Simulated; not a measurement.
Runs of the program on CaFe2As2. The structure is orthorhombic, space group Fmmm (No. 69). The conventional cell has a = 5.488 Å, b = 5.495 Å, c = 11.802 Å, α = 90.00°, β = 90.00°, γ = 90.00°. As (site symmetry mm2) has 4 Fe at 2.45 Å as nearest neighbours. Fe (site symmetry 222) is surrounded by 4 As at 2.45 Å and 4 Fe at 2.74 to 2.75 Å. Ca (site symmetry mmm) is surrounded by 8 As at 3.11 Å and 8 Fe at 3.53 Å. The cell is a database's computed one.

| spin | gap on the mesh (eV) | pressure (GPa) | moment (μB) | largest force (eV/Å) |
| --- | --- | --- | --- | --- |
| collinear, random start | none | -5.8 | 4.84 | 0.61 |
| collinear, antiferromagnetic start | none | -7.3 | 0.00 | 1.88 |
| off | none | (a) | - | 2.69 |
| collinear, ferrimagnetic start | none | -7.3 | 0.00 | 1.88 |
| collinear, ferromagnetic start | none | -5.8 | 4.84 | 0.61 |

Alike in all rows: task single point; level PBEsol; potentials or basis built-in PAW; cell as given; k mesh 7 × 7 × 7; cutoff (eV) 420; smearing fermi-dirac 0.05 eV.

Problem. Estimate the missing entries.

Solution. (a) -12.5.

Caveats: the PAW data sets come from PBE, with cores solved anew for the run's functional, which leaves a small shift of forces and pressure; forces of over 1 eV/Å show positions far from the minimum, so gaps and moduli don't describe the material at rest (some runs).

A k mesh can miss the band edges, and the runs leave out spin-orbit coupling on As.

A gap of «none» marks a metal or a gap under the smearing width.

Time and hardware: 5 timed runs behind this (PBEsol single point; inputs of 5 atoms) needed 8.2 to 50 s of wall time each (median 38 s), on 2 threads of Intel Xeon Platinum 8375C (Ice Lake). Launch command: `dft run input.yaml --threads 2 --pin off --max-ram 5632MiB --backend cpu --events-out ev --progress --plain --runs-dir out`. The hosts were shared with other jobs. The program was a development build.
